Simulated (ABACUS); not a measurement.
## Pa in ABACUS: tuning ks solver

Input of the first run (ks solver dav); the others differ in this setting and in those tied to it:

The input INPUT:

```
INPUT_PARAMETERS
suffix              Pa
calculation         scf
basis_type          pw
pseudo_dir          ./
symmetry            1
dft_functional      GGA_X_RPBE+GGA_C_PBE
ecutwfc             83
pseudo_rcut         10
nspin               1
nbands              16
ks_solver           dav
smearing_method     gauss
smearing_sigma      0.00734986
scf_thr             1e-08
scf_nmax            60
mixing_type         broyden
mixing_beta         0.7
cal_force           1
cal_stress          1
kpar                4
```

The input STRU:

```
ATOMIC_SPECIES
Pa 231.0359 Pa.upf

LATTICE_CONSTANT
1.8897261246

LATTICE_VECTORS
-1.9625000000 1.9625000000 1.6190000000
1.9625000000 -1.9625000000 1.6190000000
1.9625000000 1.9625000000 -1.6190000000

ATOMIC_POSITIONS
Direct

Pa
0.0
1
0.0000000000 0.0000000000 0.0000000000 1 1 1
```

The input KPT:

```
K_POINTS
0
Gamma
9 9 9 0 0 0
```

Potentials or basis: PseudoDojo NC SR 0.4.1 PBE standard, unnamed-code NC actinides, plane waves.

Run with:

```sh
$ OMP_NUM_THREADS=1 mpirun -np 4 abacus > log
```

Hardware: 4 MPI ranks on Intel(R) Xeon(R) Platinum 8259CL CPU @ 2.50GHz (Skylake/Cascade Lake) (shared host).

```csv
ks solver,energy less the last converged row (meV/atom),SCF cycles,wall time (s)
dav,0.00,8,19
cg,0.00,12,41
dav_subspace,0.00,7,18
bpcg,0.00,31,110
```

Fastest here: dav_subspace (18 s), level within noise with dav; slowest of those that converged: bpcg (110 s). These are single runs, one after another on one machine, so differences under about a fifth mean little.
